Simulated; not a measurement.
## CaCd₂Sb₂: pressure against volume

CaCd₂Sb₂, P-3m1, a = 4.680 Å, c = 7.628 Å. The structure is a COD entry; whether it is the stable form wasn't checked. The program: r2SCAN, PAW, 500 eV, Γ-centred 9×9×6 mesh on 5 atoms, Gaussian smearing 0.02 eV; no spin polarisation. Shape and atoms are relaxed at each volume; pressure is positive in compression.

| V (Å³/atom) | P (GPa) |
| --- | --- |
| 27.204 | 3.14 |
| 28.072 | 1.46 |
| 28.940 | 0.01 |
| 29.808 | -1.21 |
| 30.677 | ? |

**Question.** Take V0 = 28.940 Å³/atom, count pressures from its P0 = 0.01 GPa, fit the third-order Birch–Murnaghan form to the other rows, and predict the missing pressure.

**Answer.** With the Eulerian strain f = ½[(V0/V)^(2/3) − 1] and y = (P − P0)/[3f(1 + 2f)^(5/2)], the form is the line y = B0 + 1.5 B0 (B0′ − 4) f. Rows (f, y): 0.02105, 44.7; 0.01025, 44.8; -0.00975, 43.8. Means f = 0.007183, y = 44.433; Σ(Δf)² = 0.0004884, ΣΔfΔy = 0.01555; the slope is their ratio. y = 44.20 + 31.83 f GPa, so B0 = 44.2 GPa and B0′ = 4 + 2 × (31.83)/(3 × 44.20) = 4.48. At V = 30.677, f = -0.01906, y = 43.59 and P = -2.25 GPa. The run gave -2.25 GPa, the same to the digits shown. The form still works here, 33 % of the fitted range beyond its end.

Wall times with 5 atoms in the input, where recorded: r2SCAN fixed-volume relaxation (4 runs), 1.7 to 2.2 min each; r2SCAN cell relaxation, 2.1 min. They ran on one thread (processor not recorded). This isn't a like-for-like benchmark. The program was a development build.
